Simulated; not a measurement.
# BaO: Ti on a Ba site

Aim: make a Ti on a Ba site in a supercell of 32 atoms of BaO, relax it, and find its formation energy, moment and surroundings.

Method: DFT PBE, scalar-relativistic, plane waves, PAW.

### 1 The starting structure

Symmetry: Fm-3m, No. 225, cubic system. The conventional cell has a = 5.581 Å, b = 5.581 Å, c = 5.581 Å, α = 90.00°, β = 90.00°, γ = 90.00°. Around Ba (site symmetry m-3m) lie 6 O at 2.79 Å. O (site symmetry m-3m) is surrounded by 6 Ba at 2.79 Å.

As a file:

```
CELL_PARAMETERS angstrom
0.00000 2.79039 2.79039
2.79039 0.00000 2.79039
2.79039 2.79039 0.00000
ATOMIC_POSITIONS crystal
Ba 0.00000 0.00000 0.00000
O 0.50000 0.50000 0.50000
```

Source of the structure: the Materials Project (structure only).

(A quick probe on a coarse mesh, which set the mesh and smearing, is not shown.)

### 3 The relaxation

Input file input.yaml:

```yaml
crystal:
  lattice:
    - [0.0, 2.7903917095, 2.7903917095]
    - [2.7903917095, 0.0, 2.7903917095]
    - [2.7903917095, 2.7903917095, 0.0]
  atoms:
    - { symbol: Ba, position: [0.0, 0.0, 0.0] }
    - { symbol: O, position: [0.5, 0.5, 0.5] }
basis:
  ecutwfc: 420
kpoints:
  mp_grid: { grid: [8, 8, 8] }
hamiltonian:
  xc: pbe
scf:
  occupations: { method: gaussian, width: 0.02 }
output:
  forces: true
  stress: true
  eigenvalues: true
  write_density: true
  write_potential: true
  elf: true
  volumetric_format: npy
relax:
  adjacent_minimum: "off"
  f_tol: 0.005
  max_steps: 80
  cell: { stress_tol: 0.05 }
```

The run is started by

```console
$ dft run input.yaml --threads 4 --pin off --max-ram 6144MiB --backend cpu --events-out ev --progress --plain --runs-dir out
```

The session goes on with these runs: seeking the band edges of the host; dielectric tensors of the host; the perfect supercell; relaxation at the host's cell; charge 0, second spin start.

**Question.** What will these runs give? Wanted: relaxed cell; volume; formation energy; host gap; formation energy, neutral; moment, neutral; nearest atoms after relaxation, one image of each, neutral.

**Answer**, as computed:

| quantity | value |
| --- | --- |
| relaxed cell (conventional) | a = 5.574 Å, b = 5.574 Å, c = 5.574 Å, α = 90.00°, β = 90.00°, γ = 90.00° |
| space group (0.01 Å) | Fm-3m (No. 225) |
| volume | 21.65 Å³/atom |
| formation energy (elements from runs with the same settings, not shown) | -2.52 eV/atom |
| host gap | 2.10 eV |
| formation energy, neutral | 2.53 eV |
| moment, neutral | 0.50 μB |
| nearest atoms after relaxation, one image of each, neutral | 6 O at 2.13 Å |

Relaxation left the volume within 0.5 % of the start. A measured lattice constant a of BaO is 5.539 Å (a printed reference work, textbook); the calculated 5.574 Å misses it by +0.6 %. That is the cell relaxed with PBE, without thermal expansion or zero-point motion. The neutral defect costs 2.53 eV against the elements. The neutral defect changes the cell's moment by 0.50 μB (a fraction, from partly filled bands of the small cell). A cell of 32 sites leaves finite-size errors of tenths of an eV, or more where the defect fills or empties host bands. A distortion of lower symmetry was not tried. Where the defect's electrons or holes spill into a band, band filling in so small a cell adds more.

**Sources of the measured values.**

From a printed reference work, textbook, for a bulk crystal of BaO: lattice constant a 5.539 Å.

Time and hardware: 5 of the runs behind this took 2 to 97 s of wall time each (median 7.9 s), on 4 threads of AMD EPYC 7R43 (Zen 3) or Intel Xeon Platinum 8488C (Sapphire Rapids). Among them: PBE phonon run, 7.9 s; PBE single point (32 atoms), 7.9 s; PBE relaxation (2 runs, 32 atoms), 21 to 97 s each. The times give a sense of scale, and aren't a controlled comparison. The machines were shared, so the times are rough. The program was a development build.
